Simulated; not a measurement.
## Elastic constants of TiRu: input and output

Computed with an electronic-structure code, DFT r2SCAN, scalar-relativistic, plane waves, PAW.

It can be run as:
```bash
dft run input.yaml --threads 1 --pin off --backend cpu --events-out ev --progress --plain --runs-dir out  # memory cap (--max-ram) not shown
```

Input (bare energies are in eV):
```yaml
crystal:
  lattice:
    - [3.0663182898, 0.0, 0.0]
    - [0.0, 3.0663182898, 0.0]
    - [0.0, 0.0, 3.0663182898]
  atoms:
    - { symbol: Ti, position: [0.5, 0.5, 0.5] }
    - { symbol: Ru, position: [0.0, 0.0, 0.0] }
basis:
  ecutwfc: 500
kpoints:
  mp_grid: { grid: [14, 14, 14] }
hamiltonian:
  xc: r2scan
scf:
  occupations: { method: fermi_dirac, width: 0.15 }
output:
  forces: true
  stress: true
  eigenvalues: true
elastic:
  mode: relaxed_ion
  amplitude: 0.005
```

From the output:
```
--- Elastic constants: 2 strain directions × 4 members + reference (group order 48) ---
  dense FFT box of the reference and of every strained cell: 24×24×24
  strains applied: 11, 23; error gains: componentwise 1.00 (the most a stress slope's error grows in a printed constant), spectral 1.73 (1 for all six strains in a standard setting)
  C = ∂σ_k/∂η_j (tension-positive GPa; Voigt order 11 22 33 23 13 12):
       448.890    118.861    118.861     -0.000     -0.000     -0.000
       118.861    448.890    118.861     -0.000     -0.000     -0.000
       118.861    118.861    448.890     -0.000     -0.000     -0.000
        -0.000     -0.000     -0.000     92.328      0.000      0.000
        -0.000     -0.000      0.000      0.000     92.328      0.000
         0.000     -0.000     -0.000      0.000      0.000     92.328
  reference stress σ⁰ (GPa):     -0.009     -0.009     -0.009     -0.000     -0.000     -0.000
  C* (energy form; C + prestress term) asymmetry max|C*_kj − C*_jk| = 5.684e-14 GPa — a small one proves nothing (zero by symmetry where the batch's group is 432, −43m or m−3m); a large one is finite-difference/SCF noise where every solve ...
  moduli (Voigt/Reuss/Hill, GPa): K = 228.87/228.87/228.87   G = 121.40/112.08/116.74   E = 299.32   ν = 0.282
  mechanically stable: yes (min eigenvalue of sym C = 92.33 GPa)
  strain η (Voigt 11):  stress-route row diagonal C_11 = 448.89 GPa, energy-path curvature d²(F+E_count+ΔE)/dδ²/Ω₀ = 448.85 GPa
    cells at ±δ against ±2δ: C11 448.93 and 449.06 GPa, apart by 0.03 % of the column's largest entry
         δ    σ_11 (GPa) F (eV) n_scf n_hpsi n_pw
    -1.000e-2      -4.6502       -8396.7837832      11  133125    740   relax 0 steps, max|allowed force component| 5.92e-31 eV/Å
    -5.000e-3      -2.2910       -8396.7869015       8  116080    742   relax 0 steps, max|allowed force component| 1.97e-31 eV/Å
     5.000e-3       2.1983       -8396.7869364       8  129156    756   relax 0 steps, max|allowed force component| 4.73e-30 eV/Å
     1.000e-2       4.3310       -8396.7839945      11  132258    756   relax 0 steps, max|allowed force component| 8.68e-30 eV/Å
  strain η (Voigt 23):  stress-route row diagonal C_44 = 92.33 GPa, energy-path curvature d²(F+E_count+ΔE)/dδ²/Ω₀ = 92.27 GPa
    cells at ±δ against ±2δ: C44 92.33 and 92.32 GPa, apart by 0.00 % of the column's largest entry
         δ    σ_23 (GPa) F (eV) n_scf n_hpsi n_pw
    -1.000e-2      -0.9232       -8396.7870977      10  198717    743   relax 0 steps, max|allowed force component| 1.34e-29 eV/Å
    -5.000e-3      -0.4616       -8396.7877201       6  175428    744   relax 0 steps, max|allowed force component| 9.86e-32 eV/Å
     5.000e-3       0.4616       -8396.7877201       6  173295    744   relax 0 steps, max|allowed force component| 5.92e-30 eV/Å
     1.000e-2       0.9232       -8396.7870977      10  185524    743   relax 0 steps, max|allowed force component| 1.10e-29 eV/Å
```

In a metal, frequencies and elastic constants depend on the k mesh and the smearing, soft modes and shear constants most.

Run time: the r2SCAN elastic-constant run behind this (2 atoms in its input) needed 5.6 min of wall time on one thread (processor not recorded). The program was a development build.
